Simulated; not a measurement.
Space group P2_1/c (No. 14). a = 5.800 Å, b = 5.935 Å, c = 10.082 Å, α = 90.00°, β = 124.97°, γ = 90.00°
```tsv
atom	site	symmetry	x	y	z
Sr	4e	1	0.7583	0.9562	0.2482
Ca	2d	-1	0.5000	0.5000	0.0000
W	2a	-1	0.0000	0.5000	0.5000
O	4e	1	0.3117	0.4699	0.7262
O	4e	1	0.2281	0.6865	0.4591
O	4e	1	0.1321	0.2325	0.4500
```

Equation of state of this Sr$_{2}$CaWO$_{6}$ structure (not necessarily the ground state), with shape and atoms relaxed at each volume where symmetry leaves them free. The calculation used DFT PBE+U, scalar-relativistic, plane waves, PAW.

Cutoff 420 eV; k points 6×4×4 on the computed 20-atom cell (Γ-centred); Gaussian smearing, width 0.02 eV; U_eff W 6.20 eV on the d shells (Löwdin-orthogonalised atomic orbitals); no spin polarisation.

| V (Å³/atom) | E − E(largest V) (meV/atom) | P (GPa) | gap on mesh (eV) |
| --- | --- | --- | --- |
| 12.512 | 51.07 | 19.70 | 3.54 |
| 12.938 | 7.16 | 13.47 | 3.49 |
| 13.365 | -21.43 | 8.20 | 3.44 |
| 13.791 | -37.14 | 3.76 | 3.39 |
| 14.218 | -41.99 | 0.00 | 3.34 |
| 14.644 | -37.67 | -3.17 | 3.29 |
| 15.071 | -25.72 | -5.77 | 3.24 |
| 15.640 | 0.00 | -8.60 | 3.17 |

**Question.** Fit a third-order Birch–Murnaghan equation to E(V).

**Answer.** V0 = 14.22 Å³/atom, B0 = 114 GPa, B0' = 4.8.

Spin-orbit coupling is left out, which matters for the bands of heavy elements.

Cost: 8 runs of about 37 core-minutes in all, on Intel Xeon 6975P-C (Granite Rapids) (shared hosts).